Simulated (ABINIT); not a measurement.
TiSe2:

```
Se Ti
1.0
     3.53600    0.00000    0.00000
    -1.76800    3.06227    0.00000
     0.00000    0.00000    6.00400
Se Ti
2 1
Direct
  0.66667 0.33333 0.74480
  0.33333 0.66667 0.25520
  0.00000 0.00000 0.00000
```

```yaml
Program: ABINIT 10.8.3 (patched build)
Task: single point
Functional: PBE
Potentials_or_basis: JTH PAW PBE v2.0
Cutoff: 408 eV
k_mesh: 9 × 9 × 5
Occupations: fermi-dirac, width 0.05 eV
Spin: no spin polarisation
```

On this cell: pressure 1.5 GPa; largest force 0.084 eV/Å; band gap on the k mesh none (metal or under the smearing width).

The same run follows on a disturbed copy (atoms moved at random, drawn with an rms of 0.05 Å):

```
Se Ti
1.0
     3.53600    0.00000    0.00000
    -1.76800    3.06227    0.00000
     0.00000    0.00000    6.00400
Se Ti
2 1
Direct
  0.67909 0.33728 0.74300
  0.33424 0.67210 0.25542
  0.99715 0.97833 0.00430
```

**Question.** What changes?

**Answer.** The energy (extrapolated to zero smearing) moves by +7.0 meV/atom; pressure 1.5 GPa; largest force 0.491 eV/Å; band gap on the k mesh none (metal or under the smearing width).

Forces in eV/Å, atoms in the order of the input:
```
Se  -0.089 -0.116  0.138
Se   0.173 -0.172  0.251
Ti  -0.084  0.288 -0.388
```

Stress tensor (GPa, compression positive):
```
 1.32 -0.28  0.93
-0.28  0.94 -0.17
 0.93 -0.17  2.22
```

Caveats: this functional lacks dispersion, which binds the layers, so the pressure and a relaxed spacing across them are unreliable (some runs).

Run times: of two timed runs behind this (PBE single point; inputs of 3 atoms), the shorter took 31 s of wall time and the longer 2 min, on one thread of Arm Neoverse V2. Launch command: `abinit run.abi > log 2>&1`. The hosts were shared with other jobs.
